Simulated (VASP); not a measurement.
GdAg under changes of volume

One of the cells (24.861 Å³/atom); the others are scaled copies at fixed shape and fractional positions:

```
CELL_PARAMETERS angstrom
3.67719 0.00000 0.00000
0.00000 3.67719 0.00000
0.00000 0.00000 3.67719
ATOMIC_POSITIONS crystal
Gd 0.50000 0.50000 0.50000
Ag 0.00000 0.00000 0.00000
```

```yaml
Program: VASP 6.6.1
Functional: PBE
Potentials_or_basis: VASP PAW PBE potentials, release 64 (Gd, Ag)
Cutoff: 520 eV
k_mesh: 7 × 7 × 7
Occupations: fermi-dirac, width 0.05 eV
Spin: collinear spin, ferromagnetic start
Starting_moments: "[7.0, 0.0] μB"
```

| volume (Å³/atom) | energy over the lowest point (meV/atom) | pressure (GPa) | moment (μB per cell) |
| --- | --- | --- | --- |
| 22.911 | 38.34 | 6.3 | 7.36 |
| 23.399 | 21.86 | 4.5 | 7.34 |
| 23.886 | 10.26 | 3.0 | 7.33 |
| 24.861 | 0.00 | 0.4 | 7.31 |
| 25.349 | ? | ? | ? |
| 25.836 | 4.07 | -1.7 | 7.29 |

**Question.** What does the run at 25.349 Å³/atom give?

**Answer.** Energy over the lowest point 0.45 meV/atom; pressure -0.7 GPa; moment 7.30 μB per cell.

Worked out: A Birch-Murnaghan fit of order 3 (a polynomial in V^(-2/3)) to the other rows has its minimum at 25.04 Å³/atom with B0 = V·E''(V) = 58 GPa and B' = 4.4. It gives 0.42 meV/atom at 25.349 Å³/atom, against the run's 0.45, and -dE/dV = -0.7 GPa, against -0.7. A straight line through the other rows of the moment, of slope -0.0228 μB per Å³/atom, gives 7.30 μB, against the run's 7.30.

Energies are extrapolated to zero smearing.

Caveats: without U or exact exchange the f levels are misplaced, which can shift volumes.

Run times: 6 timed runs behind this (PBE equation of state; inputs of 2 atoms) needed 1.9 to 3.6 min of wall time each (median 2.7 min), on one MPI rank of Intel Xeon Platinum 8375C (Ice Lake). Launch command: `mpirun -np 1 vasp_std > vasp.out`. The hosts were shared with other jobs, which can slow a run.
